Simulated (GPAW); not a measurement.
Crystal: BiTeBr.

```
Bi Te Br
1.0
     4.30963    0.00000    0.00000
    -2.15481    3.73224    0.00000
     0.00000    0.00000    6.80777
Bi Te Br
1 1 1
Cartesian
  0.0000 0.0000 0.0419
  0.0000 2.4882 1.7764
  2.1548 1.2441 4.9896
```

The cell is a database's computed one.

Program: GPAW 26.7.0. Alike in all runs: task band structure; cell as given; cutoff (eV) 600; smearing fermi-dirac 0.05 eV.

**Question.** Order these runs on this cell by their band gap on the k mesh, lowest first.
A. level r2SCAN; potentials or basis GPAW PAW data sets (gpaw-data 1.2.1), pw; spin off; k mesh 6 × 6 × 3; band points 60
B. level LDA; potentials or basis the program's PAW data sets (release 1.2.1) made for this functional, pw; spin off; k mesh 6 × 6 × 3; band points 60
C. level PBEsol; potentials or basis PAW data sets generated in the run's folder for this functional, pw; spin SOC, no magnetisation; k mesh 7 × 7 × 4; band points 80; spin axis theta (degrees) 90; spin axis phi (degrees) 0; soc after scf second variation

**Answer.** C (0.45 eV), B (1.33 eV), A (1.74 eV).

Caveats: the mesh misses the band edges, which the band path finds closer together; spin-orbit coupling is left out, which as a rule narrows the gap of such compounds by several tenths of an eV (some runs); spin-orbit coupling was added after a scalar SCF, so levels and gaps hold it while energy, forces, pressure and moments don't (some runs); this program's spin-orbit splittings come out too wide for heavy elements (some runs).

Not every run made on this cell is shown here.

Wall times with 3 atoms in the input: LDA band structure, 93 s on one thread of Arm Neoverse V2; PBEsol band structure, 4.1 min on one thread of Intel Xeon at 2.5 GHz (Skylake/Cascade Lake); r2SCAN band structure, 8.6 min on one thread of Intel Xeon at 2.5 GHz (Skylake/Cascade Lake). This isn't a like-for-like benchmark. The hosts were shared with other jobs, which can slow a run.
